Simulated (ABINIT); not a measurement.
Crystal: PrSb.

```
Pr Sb
1.0
     4.14288    0.00000    0.00000
     0.00000    4.14288    0.00000
     0.00000    0.00000    3.46438
Pr Sb
1 1
Direct
  0.00000 0.00000 0.00000
  0.50000 0.50000 0.50000
```

Measurements of this composition are mostly on another form, of space group No. 225.

Base run:

```yaml
Program: ABINIT 10.8.3 (patched build)
Functional: PBE
Potentials_or_basis: JTH PAW PBE v2.0
Cutoff: 544 eV
k_mesh: 7 × 7 × 8
Occupations: fermi-dirac, width 0.05 eV
Spin: collinear spin, ferromagnetic start
Starting_moments: "[2.0, 0.0] μB"
```

Its results: band gap on the k mesh none (metal or under the smearing width); pressure -1.1 GPa; net moment 2.53 μB per cell; site moments Pr +2.27; Sb -0.04 μB.

Q: The run is repeated on the same cell with these changes: moments at the start from [2.0, 0.0] to [5.0, 0.0]. What comes out?

A: Band gap on the k mesh none (metal or under the smearing width); pressure -1.6 GPa; net moment 2.54 μB per cell; site moments Pr +2.29; Sb -0.06 μB.

Caveats: the magnetic or orbital state may not be the lowest; spin-orbit coupling is left out, which moves the levels of the heavy elements; without U or exact exchange the f levels are misplaced, which can close gaps and shift moments and volumes.

Run times: of two timed runs behind this (PBE single point; inputs of 2 atoms), the shorter needed 3.6 min of wall time and the longer 4.9 min, on one thread of Intel Xeon Platinum 8488C (Sapphire Rapids). Launch command: `abinit run.abi > log 2>&1`. The hosts were shared, so the times are rough.
